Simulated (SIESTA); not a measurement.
# Li2O (Fm-3m) in SIESTA: a series of runs, part 2 of 2

SIESTA 5.4.2. The steps go on from the part before.

**6. Single point, PBE, 8.40 Å³/atom**

Contents of Li2O.fdf:

```
SystemName                      Li2O
SystemLabel                     Li2O
NumberOfSpecies                 2
NumberOfAtoms                   3
%block ChemicalSpeciesLabel
  1   8 O
  2   3 Li
%endblock ChemicalSpeciesLabel

LatticeConstant                 1.0 Ang
%block LatticeVectors
     0.0000000000     2.3268543819     2.3268543819
     2.3268543819     0.0000000000     2.3268543819
     2.3268543819     2.3268543819     0.0000000000
%endblock LatticeVectors
AtomicCoordinatesFormat         Fractional
%block AtomicCoordinatesAndAtomicSpecies
     0.0000000000     0.0000000000     0.0000000000  1  O
     0.2500000000     0.2500000000     0.2500000000  2  Li
     0.7500000000     0.7500000000     0.7500000000  2  Li
%endblock AtomicCoordinatesAndAtomicSpecies

%block kgrid.MonkhorstPack
   10   0   0  0.0
    0  10   0  0.0
    0   0  10  0.0
%endblock kgrid.MonkhorstPack
XC.Functional                   GGA
XC.Authors                      PBE
PAO.BasisSize                   TZDP
PAO.EnergyShift                 0.01 Ry
Mesh.Cutoff                     800 Ry
OccupationFunction              FD
ElectronicTemperature           0.05 eV
MaxSCFIterations                120
SCF.MustConverge                false
SCF.Mixer.Method                Pulay
SCF.Mixer.Weight                0.25
SCF.Mixer.History               8
SCF.DM.Tolerance                5.0e-05
SCF.H.Tolerance                 1.0e-03 eV
WriteForces                     true
Charge.Mulliken                 end
%block PAO.PolarizationScheme
  O non-perturbative
  Li non-perturbative
%endblock PAO.PolarizationScheme
```

Potentials or basis: PseudoDojo 0.4 standard (PBE files), TZDP (energy shift 0.01 Ry).

Command:

```
$ siesta Li2O.fdf > Li2O.out 2>&1
```

It converged, with:

| Property | Result |
| --- | --- |
| Free energy | -845.0320 eV |
| Pressure | -2.1 GPa |
| Band gap on the k mesh | 5.07 eV, indirect (least direct gap 5.10 eV) |

Caveat: semicore shells carry a single zeta, which can move pressures by several GPa and volumes by a few percent; the basis of atomic orbitals isn't converged, which shifts pressures, moduli and gaps.

**7. Single point, PBE, 8.57 Å³/atom**

Li2O.fdf, as its differences from that of step 6:

```diff
@@ -11,5 +11,5 @@
 %block LatticeVectors
-     0.0000000000     2.3268543819     2.3268543819
-     2.3268543819     0.0000000000     2.3268543819
-     2.3268543819     2.3268543819     0.0000000000
+     0.0000000000     2.3422644627     2.3422644627
+     2.3422644627     0.0000000000     2.3422644627
+     2.3422644627     2.3422644627     0.0000000000
 %endblock LatticeVectors
```

Command:

```
$ siesta < Li2O.fdf > Li2O.out 2>&1
```

Results (log left out):

- Free energy: -845.0233 eV
- Pressure: -3.4 GPa
- Band gap on the k mesh: 4.95 eV, direct

Caveat: semicore shells carry a single zeta, which can move pressures by several GPa and volumes by a few percent; the basis of atomic orbitals isn't converged, which shifts pressures, moduli and gaps.

**8. Single point, PBE, 8.73 Å³/atom**

Li2O.fdf, as its differences from that of step 7:

```diff
@@ -11,5 +11,5 @@
 %block LatticeVectors
-     0.0000000000     2.3422644627     2.3422644627
-     2.3422644627     0.0000000000     2.3422644627
-     2.3422644627     2.3422644627     0.0000000000
+     0.0000000000     2.3574743983     2.3574743983
+     2.3574743983     0.0000000000     2.3574743983
+     2.3574743983     2.3574743983     0.0000000000
 %endblock LatticeVectors
```

Command:

```
$ siesta Li2O.fdf > Li2O.out 2>&1
```

Results (log left out):

```
Free energy            : -845.0103 eV
Pressure               : -4.8 GPa
Band gap on the k mesh : 4.82 eV, direct
```

Caveat: semicore shells carry a single zeta, which can move pressures by several GPa and volumes by a few percent; the basis of atomic orbitals isn't converged, which shifts pressures, moduli and gaps.

**9. Single point, PBE, 8.90 Å³/atom**

Li2O.fdf, as its differences from that of step 8:

```diff
@@ -11,5 +11,5 @@
 %block LatticeVectors
-     0.0000000000     2.3574743983     2.3574743983
-     2.3574743983     0.0000000000     2.3574743983
-     2.3574743983     2.3574743983     0.0000000000
+     0.0000000000     2.3724905637     2.3724905637
+     2.3724905637     0.0000000000     2.3724905637
+     2.3724905637     2.3724905637     0.0000000000
 %endblock LatticeVectors
```

Potentials or basis: PseudoDojo 0.4 standard (PBE files), TZDP (energy shift 0.01 Ry).

Command:

```
$ siesta Li2O.fdf > Li2O.out 2>&1
```

The run converged. Its results:

| Property | Result |
| --- | --- |
| Free energy | -844.9932 eV |
| Pressure | -6.0 GPa |
| Band gap on the k mesh | 4.69 eV, direct |

Caveat: semicore shells carry a single zeta, which can move pressures by several GPa and volumes by a few percent; the basis of atomic orbitals isn't converged, which shifts pressures, moduli and gaps.

**10. Equation of state, PBE**

Potentials or basis: PseudoDojo 0.4 standard (PBE files), TZDP (energy shift 0.01 Ry).

This step only gathers the single runs of the series.

What came out:

```
Equilibrium volume                      : 8.18 Å³/atom
Bulk modulus                            : 85 GPa
Pressure derivative of the bulk modulus : 4.5 (rough: it moves with the points fitted)
```

Energy against volume, from the lowest point:
| volume (Å³/atom) | energy (meV/atom) |
| --- | --- |
| 7.895 | 2.75 |
| 8.063 | 0.34 |
| 8.231 | 0.00 |
| 8.399 | 1.43 |
| 8.567 | 4.34 |
| 8.735 | 8.67 |
| 8.903 | 14.36 |

Caveat: semicore shells carry a single zeta, which can move pressures by several GPa and volumes by a few percent; the basis of atomic orbitals isn't converged, which shifts pressures, moduli and gaps.

**11. Equation of state, AM05**

Contents of run.py:

```python
from ase import Atoms
from ase.calculators.siesta import Siesta
from ase.units import Ry, GPa
from ase.eos import EquationOfState

atoms = Atoms(
    ['O', 'Li', 'Li'],
    cell=[
        [0.0, 2.3268543819, 2.3268543819],
        [2.3268543819, 0.0, 2.3268543819],
        [2.3268543819, 2.3268543819, 0.0],
    ],
    scaled_positions=[
        [0.0, 0.0, 0.0],
        [0.25, 0.25, 0.25],
        [0.75, 0.75, 0.75],
    ],
    pbc=True,
)

fdf = {
    'SCFMustConverge': False,
    'OccupationFunction': 'FD',
    'ElectronicTemperature': '0.05 eV',
    'MaxSCFIterations': '120',
    'SCF.Mixer.Method': 'Pulay',
    'SCF.Mixer.Weight': '0.25',
    'SCF.Mixer.History': '8',
    'SCF.DM.Tolerance': '5.0e-05',
    'SCF.H.Tolerance': '1.0e-03 eV',
    'WriteForces': 'true',
    'Charge.Mulliken': 'end',
    'PAO.PolarizationScheme': ['Li.2 non-perturbative'],
    'PAO.Basis': ['Li.2 3', 'n=1 0 2', '  2.788 0.000', 'n=2 0 2', '  9.500 0.000', 'n=2 1 1', '  9.500'],
}
calc = Siesta(
    label="Li2O",
    command="siesta < PREFIX.fdf > PREFIX.out",
    pseudo_path="pseudos",
    pseudo_qualifier="",
    xc=('GGA', 'AM05'),
    basis_set="DZP",
    mesh_cutoff=800 * Ry,
    energy_shift=0.003 * Ry,
    kpts=[10, 10, 10],
    spin="non-polarized",
    fdf_arguments=fdf,
)
atoms.calc = calc

cell0 = atoms.cell.copy()
volumes, energies = [], []
for x in [0.94, 0.96, 0.98, 1.0, 1.02, 1.04, 1.06]:
    atoms.set_cell(cell0 * x ** (1 / 3), scale_atoms=True)
    volumes.append(atoms.get_volume() / len(atoms))
    energies.append(atoms.get_potential_energy(force_consistent=True) / len(atoms))
    print(f"V = {volumes[-1]:.5f} A^3/atom   F = {energies[-1]:.6f} eV/atom", flush=True)
v0, e0, b0 = EquationOfState(volumes, energies, eos="birchmurnaghan").fit()
print(f"v0 = {v0:.4f} A^3/atom, e0 = {e0:.5f} eV/atom, B0 = {b0 / GPa:.1f} GPa")
```

Potentials or basis: PseudoDojo 0.4 standard (PBEsol files), DZP (energy shift 0.003 Ry; two zetas on semicore shells).

Command:

```
$ python run.py
```

The run converged. Its results:

| Item | Value |
| --- | --- |
| Equilibrium volume | 8.26 Å³/atom |
| Bulk modulus | 76 GPa |
| Pressure derivative of the bulk modulus | 3.3 (rough: it moves with the points fitted) |

Energy against volume, from the lowest point:
| volume (Å³/atom) | energy (meV/atom) |
| --- | --- |
| 7.895 | 4.07 |
| 8.063 | 1.10 |
| 8.231 | 0.00 |
| 8.399 | 0.51 |
| 8.567 | 2.47 |
| 8.735 | 5.83 |
| 8.903 | 10.50 |

Caveat: the potentials were made for another functional, which shifts forces and pressure; the basis of atomic orbitals isn't converged, which shifts pressures, moduli and gaps.

**12. Summary**

```tsv
task	level	potentials or basis	energy shift	V0 of scaled cells (Å³/atom)	B0 (GPa)
band structure	PBE	PseudoDojo 0.4 standard (PBE files), DZP (energy shift 0.01 Ry)	0.01 Ry	-	-
equation of state	PBE	PseudoDojo 0.4 standard (PBE files), TZDP (energy shift 0.01 Ry)	0.01 Ry	8.18	85
equation of state	AM05	PseudoDojo 0.4 standard (PBEsol files), DZP (energy shift 0.003 Ry; two zetas on semicore shells)	0.003 Ry	8.26	76
```

Alike in all rows: no spin polarisation; cell as given; k mesh 10 × 10 × 10; smearing fermi-dirac 0.05 eV; grid cutoff 800 Ry.

Caveats: the basis of atomic orbitals isn't converged, which shifts pressures, moduli and gaps; semicore shells carry a single zeta, which can move pressures by several GPa and volumes by a few percent (some runs); the potentials were made for another functional, which shifts forces and pressure (some runs).

Absolute energies hang on the potentials; compare differences alone.
